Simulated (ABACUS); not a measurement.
# Cr: single point with PBEsol

The system is Cr.

```
CELL_PARAMETERS angstrom
-1.48445 1.48445 1.48445
1.48445 -1.48445 1.48445
1.48445 1.48445 -1.48445
ATOMIC_POSITIONS crystal
Cr 0.00000 0.00000 0.00000
```

| Property | Result |
| --- | --- |
| Program | ABACUS 3.10.1 |
| Task | single point |
| Functional | PBEsol |
| Potentials or basis | SPMS ONCV 1.0 PBE |
| Cutoff | 1293 eV |
| Density cutoff | 5170 eV |
| Basis | plane waves |
| k mesh | 10 × 10 × 10 |
| Occupations | fermi-dirac, width 0.05 eV |
| Spin | collinear spin, ferromagnetic start |
| Starting moments | [3.0] μB |
| Radial cutoff of the potentials (pseudo_rcut) | 10 bohr |
| SCF threshold on the density | 1e-08 |
| Max SCF steps | 100 |
| Eigensolver | dav |
| Mixing | broyden |
| Mixing share | 0.4 |
| Symmetry key | 1 |

```json
{
 "Pressure": "-31.7 GPa",
 "Band gap on the k mesh": "none (metal or under the smearing width)",
 "Net moment": "0.00 μB per cell",
 "Absolute moment": "0.00 μB per cell"
}
```

Levels at points of the mesh, in eV from the Fermi level:
Spin up:
| k point | band 3 | band 4 | band 5 | band 6 | band 7 | band 8 | band 9 | band 10 | band 11 | band 12 |
| --- | --- | --- | --- | --- | --- | --- | --- | --- | --- | --- |
| (0.00, 0.00, 0.00) | -42.88 | -42.88 | -7.65 | -0.81 | -0.81 | -0.81 | 0.93 | 0.93 | 21.21 | 21.21 |
| (0.50, 0.50, 0.00) | -43.09 | -42.89 | -4.02 | -2.14 | 0.64 | 0.92 | 1.21 | 2.44 | 8.43 | 16.00 |
| (0.50, 0.50, 0.50) | -43.32 | -43.32 | -3.76 | -3.76 | 2.10 | 2.10 | 2.10 | 9.28 | 9.28 | 9.28 |
Spin down:
```tsv
k point	band 5	band 6	band 7	band 8	band 9	band 10
(0.00, 0.00, 0.00)	-7.65	-0.80	-0.80	-0.80	0.93	0.93
(0.50, 0.50, 0.00)	-4.02	-2.14	0.64	0.92	1.21	2.44
(0.50, 0.50, 0.50)	-3.76	-3.76	2.10	2.10	2.10	9.28
```

Run time: 6.4 s on 4 MPI ranks on Intel(R) Xeon(R) Platinum 8488C (Sapphire Rapids), with other jobs on the host, peak memory 0.28 GiB a rank.

Caveat: the starting moments collapsed, and a magnetic state may lie lower; the pressure on the cell as given is tens of GPa; the potentials were made for another functional, which shifts forces and pressure.
